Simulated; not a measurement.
# NaBi: elastic constants, part 2 of 2

Aim: for NaBi, relax to small forces and stress and get the elastic tensor.

DFT PBEsol, scalar-relativistic, plane waves, PAW.

**3. Strained cells: the elastic tensor**

input.yaml reads:

```yaml
crystal:
  lattice:
    - [3.3776717227, 0.0, 0.0]
    - [0.0, 3.3776717227, 0.0]
    - [0.0, 0.0, 4.8803738056]
  atoms:
    - { symbol: Na, position: [0.5, 0.5, 0.5] }
    - { symbol: Bi, position: [0.0, 0.0, 0.0] }
basis:
  ecutwfc: 420
kpoints:
  mp_grid: { grid: [12, 12, 10] }
hamiltonian:
  xc: pbesol
scf:
  occupations: { method: fermi_dirac, width: 0.15 }
output:
  forces: true
  stress: true
  eigenvalues: true
elastic:
  mode: relaxed_ion
  amplitude: 0.005
```

The run is started by

```console
dft run input.yaml --threads 1 --pin off --max-ram 2560MiB --backend cpu --events-out ev --progress --plain --runs-dir out
```

The program printed:

```text
Warning: RAYON_NUM_THREADS=1 ignored (pool sized by the plan → 1); use --threads N
band count auto-derived: 17 (N_el = 24.0; filled up to band 12; 16 by the electrons, moments and atoms)
Engine: dft, aarch64-unknown-linux-gnu
Pseudopotentials: kind: paw
Pseudopotential: Na, paw, valence charge 9, recommended cutoff 420 eV (normal), Na.paw
Pseudopotential: Bi, paw, valence charge 15, recommended cutoff 420 eV (normal), Bi.paw
Functional definition: PBEsol
  exchange = pbesol_x
  correlation = pbesol_c
Crystal: 2 atoms, lattice volume = 55.679 Å³
Basis set: ecut = 420 eV, 1073 PW (Γ), exchange–correlation on 48×48×72 points (8 copies of the dense FFT grid, shifted against one another)
Bands: 17, of which v1, the nominal top of the filled ones, is band 12 counted from 1 (11 counted from 0)
Symmetry: 16 space group operations
Space group: P4/mmm (ITA 123), of the structure as read, at distance tolerance 3.8e-5 Å
k-points: 168 of 1440
Non-local potential: Na, projectors of the file, l = 0: 3, l = 1: 2, l = 2: 1
Non-local potential: Bi, projectors of the file, l = 0: 2, l = 1: 2, l = 2: 2, l = 3: 2
PAW form: soft (Blöchl's): semilocal exchange-correlation on the pseudo side does not see the compensation charge
PAW frozen core: Na, regenerated for the run's functional, and the local potential with it (the file was generated under x = pbe(κ = 0.804, μ = 0.2195149727645171), c = pbe(β = 0.06672455060314922))
PAW frozen core: Bi, regenerated for the run's functional, and the local potential with it (the file was generated under x = pbe(κ = 0.804, μ = 0.2195149727645171), c = pbe(β = 0.06672455060314922))
PAW one-centre angular grid: Na, 110 points (default); XC on 64 Gauss nodes
PAW one-centre angular grid: Bi, 590 points (default); XC on 64 Gauss nodes
Initial density: superposition of atomic densities (neutral atoms: chi_scale 0, normalization atom), corrected by the library's trained network
Initial wavefunctions: pseudopotential atomic-orbital guess
Functional: x = pbesol(κ = 0.804, μ = 0.12345679012345678), c = pbesol(β = 0.046)
SCF iter   1: F=—  HF=-13718.550414 eV  |F-HF|=—  |Δ(HF+E_count)|=         —  Δρ=4.05e-3  dr2=1.86e-2  ethr=1.77e-3  ⟨swp⟩=5.7  Hψ=13437  notcnv=0
preconditioner: auto → Kerker (q_TF=auto, 2.371 Å⁻¹)  [metal: Δε(μ)=0.049 eV  Ē_g=10.116 eV  σ=0.150 eV  W_gap=0.08  n_scr=14 (ndim 8)  ℏωp=12.2 eV  f_vac=0.000  D(μ)=0.77/eV (n_scr^D=2)]
SCF iter   2: F=—  HF=-13718.545241 eV  |F-HF|=—  |Δ(HF+E_count)|=   5.17e-3  Δρ=2.57e-3  dr2=9.49e-3  ethr=7.77e-5  ⟨swp⟩=1.0  Hψ=4202  notcnv=0
SCF iter   3: F=—  HF=-13718.541990 eV  |F-HF|=—  |Δ(HF+E_count)|=   3.25e-3  Δρ=8.33e-4  dr2=8.16e-4  ethr=3.95e-5  ⟨swp⟩=2.0  Hψ=3357  notcnv=0
SCF iter   4: F=—  HF=-13718.541783 eV  |F-HF|=—  |Δ(HF+E_count)|=   2.08e-4  Δρ=4.01e-4  dr2=2.04e-4  ethr=3.40e-6  ⟨swp⟩=2.1  Hψ=4124  notcnv=0
SCF iter   5: F=—  HF=-13718.541738 eV  |F-HF|=—  |Δ(HF+E_count)|=   4.48e-5  Δρ=1.21e-4  dr2=1.96e-5  ethr=8.50e-7  ⟨swp⟩=1.4  Hψ=2956  notcnv=0
SCF iter   6: F=—  HF=-13718.541711 eV  |F-HF|=—  |Δ(HF+E_count)|=   2.74e-5  Δρ=3.20e-5  dr2=9.35e-7  ethr=8.17e-8  ⟨swp⟩=2.0  Hψ=3233  notcnv=0
SCF iter   7: F=—  HF=-13718.541701 eV  |F-HF|=—  |Δ(HF+E_count)|=   9.23e-6  Δρ=8.07e-6  dr2=5.47e-8  ethr=3.89e-9  ⟨swp⟩=2.0  Hψ=3396  notcnv=0
SCF iter   8: F=—  HF=-13718.541701 eV  |F-HF|=—  |Δ(HF+E_count)|=   4.60e-9  Δρ=2.84e-6  dr2=4.76e-9  ethr=2.28e-10  ⟨swp⟩=2.3  Hψ=4549  notcnv=0
SCF iter   9: F=—  HF=-13718.541701 eV  |F-HF|=—  |Δ(HF+E_count)|=  8.06e-10  Δρ=9.21e-7  dr2=3.86e-10  ethr=1.98e-11  ⟨swp⟩=2.0  Hψ=4223  notcnv=0
SCF iter  10: F=—  HF=-13718.541701 eV  |F-HF|=—  |Δ(HF+E_count)|=  1.27e-10  Δρ=1.59e-7  dr2=1.90e-11  ethr=1.61e-12  ⟨swp⟩=2.0  Hψ=4517  notcnv=0
[... 2 lines left out ...]
the search or the solves at the SCF's close seem to have found levels that the self-consistency loop had missed (the run counts 1). By its estimate they hold under 1e-12 electrons; where the run keeps them, the occupations were computed again with them
SCF 1 converged in 12 iterations: F = -13718.541701 eV  dr2 = 3.22e-14
Crystal: 2 atoms, lattice volume = 55.122 Å³
Symmetry: 8 space group operations
k-points: 294 of 1440
Initial density: handed on by an earlier stage of this run
Initial wavefunctions: those handed on with the density
[... 2 lines left out ...]
preconditioner: auto → Kerker (q_TF=auto, 2.375 Å⁻¹)  [metal: Δε(μ)=0.046 eV  Ē_g=10.136 eV  σ=0.150 eV  W_gap=0.08  n_scr=14 (ndim 8)  ℏωp=12.3 eV  f_vac=0.000  D(μ)=0.71/eV (n_scr^D=2)]
[... 9 lines left out ...]
SCF 2 converged in 10 iterations: F = -13718.540387 eV  dr2 = 2.96e-14
Crystal: 2 atoms, lattice volume = 56.235 Å³
Basis set: ecut = 420 eV, 1085 PW (Γ), exchange–correlation on 48×48×72 points (8 copies of the dense FFT grid, shifted against one another)
[... 2 lines left out ...]
preconditioner: auto → Kerker (q_TF=auto, 2.367 Å⁻¹)  [metal: Δε(μ)=0.032 eV  Ē_g=10.046 eV  σ=0.150 eV  W_gap=0.05  n_scr=14 (ndim 8)  ℏωp=12.1 eV  f_vac=0.000  D(μ)=0.76/eV (n_scr^D=2)]
[... 8 lines left out ...]
SCF 3 converged in 9 iterations: F = -13718.540472 eV  dr2 = 6.54e-14
Crystal: 2 atoms, lattice volume = 55.957 Å³
[... 1 line left out ...]
preconditioner: auto → Kerker (q_TF=auto, 2.369 Å⁻¹)  [metal: Δε(μ)=0.022 eV  Ē_g=10.069 eV  σ=0.150 eV  W_gap=0.04  n_scr=14 (ndim 8)  ℏωp=12.2 eV  f_vac=0.000  D(μ)=0.74/eV (n_scr^D=2)]
[... 6 lines left out ...]
SCF 4 converged in 7 iterations: F = -13718.541382 eV  dr2 = 5.73e-15
Crystal: 2 atoms, lattice volume = 55.400 Å³
[... 1 line left out ...]
preconditioner: auto → Kerker (q_TF=auto, 2.373 Å⁻¹)  [metal: Δε(μ)=0.031 eV  Ē_g=10.114 eV  σ=0.150 eV  W_gap=0.05  n_scr=14 (ndim 8)  ℏωp=12.2 eV  f_vac=0.000  D(μ)=0.72/eV (n_scr^D=2)]
[... 5 lines left out ...]
SCF 5 converged in 6 iterations: F = -13718.541385 eV  dr2 = 6.28e-14
Basis set: ecut = 420 eV, 1057 PW (Γ), exchange–correlation on 48×48×72 points (8 copies of the dense FFT grid, shifted against one another)
[... 2 lines left out ...]
preconditioner: auto → Kerker (q_TF=auto, 2.375 Å⁻¹)  [metal: Δε(μ)=0.073 eV  Ē_g=10.138 eV  σ=0.150 eV  W_gap=0.12  n_scr=14 (ndim 8)  ℏωp=12.3 eV  f_vac=0.000  D(μ)=0.74/eV (n_scr^D=2)]
[... 9 lines left out ...]
SCF 6 converged in 10 iterations: F = -13718.540846 eV  dr2 = 1.43e-14
Basis set: ecut = 420 eV, 1089 PW (Γ), exchange–correlation on 48×48×72 points (8 copies of the dense FFT grid, shifted against one another)
[... 2 lines left out ...]
preconditioner: auto → Kerker (q_TF=auto, 2.367 Å⁻¹)  [metal: Δε(μ)=0.019 eV  Ē_g=10.042 eV  σ=0.150 eV  W_gap=0.03  n_scr=14 (ndim 8)  ℏωp=12.1 eV  f_vac=0.000  D(μ)=0.72/eV (n_scr^D=2)]
[... 8 lines left out ...]
SCF 7 converged in 9 iterations: F = -13718.540830 eV  dr2 = 1.58e-14
[... 1 line left out ...]
preconditioner: auto → Kerker (q_TF=auto, 2.369 Å⁻¹)  [metal: Δε(μ)=0.015 eV  Ē_g=10.067 eV  σ=0.150 eV  W_gap=0.03  n_scr=14 (ndim 8)  ℏωp=12.2 eV  f_vac=0.000  D(μ)=0.73/eV (n_scr^D=2)]
[... 6 lines left out ...]
SCF 8 converged in 7 iterations: F = -13718.541476 eV  dr2 = 2.71e-14
Basis set: ecut = 420 eV, 1065 PW (Γ), exchange–correlation on 48×48×72 points (8 copies of the dense FFT grid, shifted against one another)
[... 1 line left out ...]
preconditioner: auto → Kerker (q_TF=auto, 2.373 Å⁻¹)  [metal: Δε(μ)=0.054 eV  Ē_g=10.120 eV  σ=0.150 eV  W_gap=0.09  n_scr=14 (ndim 8)  ℏωp=12.2 eV  f_vac=0.000  D(μ)=0.73/eV (n_scr^D=2)]
[... 5 lines left out ...]
SCF 9 converged in 6 iterations: F = -13718.541494 eV  dr2 = 3.78e-14
Crystal: 2 atoms, lattice volume = 55.677 Å³
Basis set: ecut = 420 eV, 1081 PW (Γ), exchange–correlation on 48×48×72 points (8 copies of the dense FFT grid, shifted against one another)
Symmetry: 4 space group operations
k-points: 434 of 1440
[... 2 lines left out ...]
preconditioner: auto → Kerker (q_TF=auto, 2.371 Å⁻¹)  [metal: Δε(μ)=0.035 eV  Ē_g=10.094 eV  σ=0.150 eV  W_gap=0.06  n_scr=14 (ndim 8)  ℏωp=12.2 eV  f_vac=0.000  D(μ)=0.73/eV (n_scr^D=2)]
[... 8 lines left out ...]
SCF 10 converged in 9 iterations: F = -13718.541497 eV  dr2 = 5.58e-14
[... 9 lines left out ...]
SCF 11 converged in 8 iterations: F = -13718.541497 eV  dr2 = 2.54e-14
Crystal: 2 atoms, lattice volume = 55.678 Å³
Basis set: ecut = 420 eV, 1077 PW (Γ), exchange–correlation on 48×48×72 points (8 copies of the dense FFT grid, shifted against one another)
[... 1 line left out ...]
preconditioner: auto → Kerker (q_TF=auto, 2.371 Å⁻¹)  [metal: Δε(μ)=0.018 eV  Ē_g=10.093 eV  σ=0.150 eV  W_gap=0.03  n_scr=14 (ndim 8)  ℏωp=12.2 eV  f_vac=0.000  D(μ)=0.73/eV (n_scr^D=2)]
[... 5 lines left out ...]
SCF 12 converged in 6 iterations: F = -13718.541650 eV  dr2 = 1.91e-14
[... 6 lines left out ...]
SCF 13 converged in 6 iterations: F = -13718.541650 eV  dr2 = 2.00e-14
Basis set: ecut = 420 eV, 1083 PW (Γ), exchange–correlation on 48×48×72 points (8 copies of the dense FFT grid, shifted against one another)
k-points: 258 of 1440
[... 2 lines left out ...]
preconditioner: auto → Kerker (q_TF=auto, 2.371 Å⁻¹)  [metal: Δε(μ)=0.024 eV  Ē_g=10.094 eV  σ=0.150 eV  W_gap=0.04  n_scr=14 (ndim 8)  ℏωp=12.2 eV  f_vac=0.000  D(μ)=0.73/eV (n_scr^D=2)]
[... 8 lines left out ...]
SCF 14 converged in 9 iterations: F = -13718.541552 eV  dr2 = 1.57e-14
[... 9 lines left out ...]
SCF 15 converged in 8 iterations: F = -13718.541552 eV  dr2 = 2.94e-14
Basis set: ecut = 420 eV, 1075 PW (Γ), exchange–correlation on 48×48×72 points (8 copies of the dense FFT grid, shifted against one another)
[... 1 line left out ...]
preconditioner: auto → Kerker (q_TF=auto, 2.371 Å⁻¹)  [metal: Δε(μ)=0.013 eV  Ē_g=10.093 eV  σ=0.150 eV  W_gap=0.02  n_scr=14 (ndim 8)  ℏωp=12.2 eV  f_vac=0.000  D(μ)=0.73/eV (n_scr^D=2)]
[... 3 lines left out ...]
SCF iter   5: F=—  HF=-13718.541663 eV  |F-HF|=—  |Δ(HF+E_count)|=  7.28e-12  Δρ=2.52e-8  dr2=1.32e-12  ethr=3.39e-14 (applied; sched 1.00e-12)  ⟨swp⟩=2.0  Hψ=4890  notcnv=0
SCF iter   6: F=—  HF=-13718.541663 eV  |F-HF|=—  |Δ(HF+E_count)|=  1.46e-11  Δρ=8.22e-9  dr2=1.14e-13  ethr=5.51e-15 (applied; sched 1.00e-12)  ⟨swp⟩=1.9  Hψ=4835  notcnv=0
SCF iter   7: F=-13718.541663 eV  HF=-13718.541663 eV  |F-HF|=5.46e-12  |Δ(HF+E_count)|=  7.28e-12  Δρ=1.79e-9  dr2=3.14e-15  ethr=1.00e-12  ⟨swp⟩=4.0  Hψ=12500  notcnv=0
SCF 16 converged in 7 iterations: F = -13718.541663 eV  dr2 = 3.14e-15
SCF iter   1: F=—  HF=-13718.541661 eV  |F-HF|=—  |Δ(HF+E_count)|=         —  Δρ=6.88e-5  dr2=5.44e-8  ethr=1.00e-12  ⟨swp⟩=9.5  Hψ=32337  notcnv=0
SCF iter   2: F=—  HF=-13718.541663 eV  |F-HF|=—  |Δ(HF+E_count)|=   1.94e-6  Δρ=3.48e-5  dr2=1.39e-8  ethr=1.00e-12  ⟨swp⟩=2.0  Hψ=9665  notcnv=0
SCF iter   3: F=—  HF=-13718.541663 eV  |F-HF|=—  |Δ(HF+E_count)|=   6.68e-7  Δρ=1.84e-7  dr2=1.50e-11  ethr=1.00e-12  ⟨swp⟩=2.0  Hψ=7600  notcnv=0
SCF iter   4: F=—  HF=-13718.541663 eV  |F-HF|=—  |Δ(HF+E_count)|=  1.27e-11  Δρ=8.88e-8  dr2=8.11e-12  ethr=6.24e-14 (applied; sched 1.00e-12)  ⟨swp⟩=2.0  Hψ=5887  notcnv=0
SCF iter   5: F=—  HF=-13718.541663 eV  |F-HF|=—  |Δ(HF+E_count)|=  9.09e-12  Δρ=2.52e-8  dr2=1.33e-12  ethr=3.38e-14 (applied; sched 1.00e-12)  ⟨swp⟩=2.0  Hψ=4893  notcnv=0
SCF iter   6: F=—  HF=-13718.541663 eV  |F-HF|=—  |Δ(HF+E_count)|=  3.64e-12  Δρ=8.17e-9  dr2=1.14e-13  ethr=5.54e-15 (applied; sched 1.00e-12)  ⟨swp⟩=1.9  Hψ=4842  notcnv=0
SCF iter   7: F=-13718.541663 eV  HF=-13718.541663 eV  |F-HF|=1.82e-12  |Δ(HF+E_count)|=  5.46e-12  Δρ=1.81e-9  dr2=3.28e-15  ethr=1.00e-12  ⟨swp⟩=4.0  Hψ=12497  notcnv=0
SCF 17 converged in 7 iterations: F = -13718.541663 eV  dr2 = 3.28e-15
SCF converged after 12 iterations
Free energy (F): -13718.541701 eV
Harris-Foulkes:  -13718.541701 eV  (|F-HF|=3.64e-12)
Internal energy: -13718.487486 eV  (E = F + TS)
E sigma→0 (E₀):  -13718.514593 eV
Entropy (-TS):   -0.054216 eV (-27.108 meV/atom)
Fermi energy:    7.788967 eV
--- Per-component energies (eV) ---
  E_band       = -316.608993
  E_kinetic    = 424.299546
  E_local      = -2767.107719  (includes V_loc(G=0)·N_el)
  E_nonlocal   = 676.778605
  E_hartree    = 934.776669
  E_xc         = -188.602183
  E_vxc        = -193.810291  (∫ρ·V_xc dr)
  E_paw        = -10763.115773  (= ΣΔE_a)
  E_vpaw       = -326.321974  (= ΣTr[D̂ρ^β])
  E_aug_tail   = -0.000501  (compensation charges beyond the density's cutoff)
  E_ewald      = -2035.660578
  E_core_change = 0.144446  (= ΣΔE_core)
  E_smearing   = -0.054216  (= −TS)
  E_closure    = -0.000000  (closes the sum)
  Σ components = -13718.541701   (vs F -13718.541701, Δ=0.00e0)
--- Forces (eV/Å), atoms counted from 1 ---
  atom   1  Na     0.00000000    -0.00000000    -0.00000000
  atom   2  Bi    -0.00000000     0.00000000     0.00000000
  max |Σ_I F_I| component: 7.99e-29 eV/Å
--- Stress (GPa, compression-positive) ---
       -0.004830       0.000000       0.000000
        0.000000      -0.004830       0.000000
        0.000000       0.000000      -0.006208
  P = ⅓ Tr σ = -0.0053 GPa (-0.053 kbar)
--- Band table (eV; the first three rows and the last of 168) ---
  k-point 0: bands = ["-44.4130", "-16.4936", "-16.4824", "-16.4824", "-14.8430", "-14.6335", "-14.6227", "-14.5727", "-14.5727", "-4.2248", "5.7039", "8.1769", "10.8522", "10.8522", "14.1430", "14.6541", "19.2184"]
  k-point 1: bands = ["-44.4130", "-16.4939", "-16.4825", "-16.4825", "-14.8430", "-14.6331", "-14.6227", "-14.5726", "-14.5726", "-4.2083", "5.3151", "8.7324", "10.8672", "10.8672", "14.1786", "14.7050", "18.8299"]
  k-point 2: bands = ["-44.4130", "-16.4947", "-16.4827", "-16.4827", "-14.8429", "-14.6322", "-14.6227", "-14.5725", "-14.5725", "-4.1641", "4.6336", "9.9146", "10.9071", "10.9071", "14.2767", "14.8577", "17.9821"]
  k-point 167: bands = ["-44.4077", "-16.5317", "-16.5317", "-16.4839", "-14.7526", "-14.6316", "-14.6316", "-14.5286", "-14.5122", "-0.8852", "5.4070", "5.4070", "7.6431", "10.8114", "11.3750", "11.3750", "13.4855"]
--- Elastic constants: 4 strain directions × 4 members + reference (group order 16) ---
  dense FFT box of the reference and of every strained cell: 24×24×36
  strains applied: 11, 33, 23, 12; error gains: componentwise 1.00 (the most a stress slope's error grows in a printed constant), spectral 1.41 (1 for all six strains in a standard setting)
  C = ∂σ_k/∂η_j (tension-positive GPa; Voigt order 11 22 33 23 13 12):
        73.032     16.135     15.853     -0.000      0.000      0.000
        16.135     73.032     15.853      0.000      0.000      0.000
        15.844     15.844     49.763     -0.000      0.000      0.000
         0.000     -0.000      0.000     11.751      0.000      0.000
         0.000     -0.000     -0.000      0.000     11.751      0.000
        -0.000      0.000      0.000      0.000      0.000      8.614
  reference stress σ⁰ (GPa):      0.005      0.005      0.006     -0.000     -0.000     -0.000
  C* (energy form; C + prestress term) asymmetry max|C*_kj − C*_jk| = 7.562e-3 GPa — a small one proves nothing (zero by symmetry where the batch's group is 432, −43m or m−3m); a large one is finite-difference/SCF noise where every solve meets its electron count
  moduli (Voigt/Reuss/Hill, GPa): K = 32.39/31.40/31.90   G = 16.29/13.48/14.89   E = 38.65   ν = 0.298
  mechanically stable: yes (min eigenvalue of sym C = 8.61 GPa)
  strain η (Voigt 11):  stress-route row diagonal C_11 = 73.03 GPa, energy-path curvature d²(F+E_count+ΔE)/dδ²/Ω₀ = 73.04 GPa
    cells at ±δ against ±2δ: C11 73.08 and 73.24 GPa, apart by 0.22 % of the column's largest entry
         δ    σ_11 (GPa)             F (eV)   n_scf  n_hpsi   n_pw
    -1.000e-2      -0.7782      -13718.5403875      10  107450   1098   relax 0 steps, max|allowed force component| 1.30e-29 eV/Å
    -5.000e-3      -0.3733      -13718.5413846       6   93237   1104   relax 0 steps, max|allowed force component| 4.93e-32 eV/Å
     5.000e-3       0.3576      -13718.5413818       7   97013   1120   relax 0 steps, max|allowed force component| 1.42e-28 eV/Å
     1.000e-2       0.6867      -13718.5404724       9  101395   1128   relax 0 steps, max|allowed force component| 1.93e-28 eV/Å
  strain η (Voigt 33):  stress-route row diagonal C_33 = 49.76 GPa, energy-path curvature d²(F+E_count+ΔE)/dδ²/Ω₀ = 49.82 GPa
    cells at ±δ against ±2δ: C33 49.75 and 49.71 GPa, apart by 0.08 % of the column's largest entry
         δ    σ_33 (GPa)             F (eV)   n_scf  n_hpsi   n_pw
    -1.000e-2      -0.5019      -13718.5408462      10   62312   1100   relax 0 steps, max|allowed force component| 2.84e-29 eV/Å
    -5.000e-3      -0.2453      -13718.5414941       6   51731   1104   relax 0 steps, max|allowed force component| 9.47e-30 eV/Å
     5.000e-3       0.2522      -13718.5414764       7   56374   1116   relax 0 steps, max|allowed force component| 2.56e-29 eV/Å
     1.000e-2       0.4923      -13718.5408295       9   56447   1116   relax 0 steps, max|allowed force component| 2.25e-29 eV/Å
  strain η (Voigt 23):  stress-route row diagonal C_44 = 11.75 GPa, energy-path curvature d²(F+E_count+ΔE)/dδ²/Ω₀ = 11.79 GPa
    cells at ±δ against ±2δ: C44 11.75 and 11.76 GPa, apart by 0.03 % of the column's largest entry
         δ    σ_23 (GPa)             F (eV)   n_scf  n_hpsi   n_pw
    -1.000e-2      -0.1176      -13718.5414972       9  149696   1108   relax 0 steps, max|allowed force component| 6.51e-30 eV/Å
    -5.000e-3      -0.0588      -13718.5416501       6  152453   1109   relax 0 steps, max|allowed force component| 1.24e-28 eV/Å
     5.000e-3       0.0588      -13718.5416501       6  150257   1109   relax 0 steps, max|allowed force component| 1.21e-28 eV/Å
     1.000e-2       0.1176      -13718.5414972       8  134414   1108   relax 0 steps, max|allowed force component| 1.28e-29 eV/Å
  strain η (Voigt 12):  stress-route row diagonal C_66 = 8.61 GPa, energy-path curvature d²(F+E_count+ΔE)/dδ²/Ω₀ = 8.65 GPa
    cells at ±δ against ±2δ: C66 8.61 and 8.61 GPa, apart by 0.02 % of the column's largest entry
         δ    σ_12 (GPa)             F (eV)   n_scf  n_hpsi   n_pw
    -1.000e-2      -0.0861      -13718.5415520       9   99248   1108   relax 0 steps, max|allowed force component| 4.93e-32 eV/Å
    -5.000e-3      -0.0431      -13718.5416634       7   81683   1108   relax 0 steps, max|allowed force component| 8.84e-29 eV/Å
     5.000e-3       0.0431      -13718.5416634       7   80451   1108   relax 0 steps, max|allowed force component| 1.98e-28 eV/Å
     1.000e-2       0.0861      -13718.5415520       8   77428   1108   relax 0 steps, max|allowed force component| 2.60e-29 eV/Å
```

Wall time 3.7 min (1 thread of Arm Neoverse V2, shared host); peak memory 0.68 GiB.

What follows for a polycrystal (Hill averages; density 6.918 g/cm³):

| quantity | value |
| --- | --- |
| bulk modulus B | 31.9 GPa |
| shear modulus G | 14.9 GPa |
| B/G | 2.14 |
| universal anisotropy index | 1.07 |
| sound speeds v_l, v_t | 2735, 1467 m/s |
| Debye temperature Θ | 161 K |

Young's modulus by Cartesian direction:

```csv
direction,E (GPa)
"(1, 0, 0)",66
"(0, 1, 0)",66
"(0, 0, 1)",44
"(1, 1, 0)",28
"(1, 0, 1)",35
"(0, 1, 1)",35
"(1, 1, 1)",28
```

**4. What came out**

This closing draws on all 2 parts.

| quantity | value |
| --- | --- |
| C11, C12, C44 (relaxed-ion) | 73, 16, 12 GPa |
| C33, C13, C66 (relaxed-ion) | 50, 16, 9 GPa |
| B, G, E (Hill) (relaxed-ion) | 32, 15, 39 GPa |
| Poisson ratio (relaxed-ion) | 0.30 |
| Debye temperature | 161 K |

In words: The tensor is positive definite (least eigenvalue 9 GPa), so the crystal resists every homogeneous strain. B/G = 2.14 lies over 1.75, which by Pugh's rule of thumb suggests ductile behaviour; Young's modulus ranges from about 28 to 66 GPa with direction. A measured Debye temperature of NaBi is 140 K (“Superconducting properties and electronic structure of NaBi”, 2014, arxiv:1403.3869); the calculated 161 K misses it by +14.9 %. Spin-orbit coupling is left out for Bi. For a metal these values are sensitive to the k mesh.
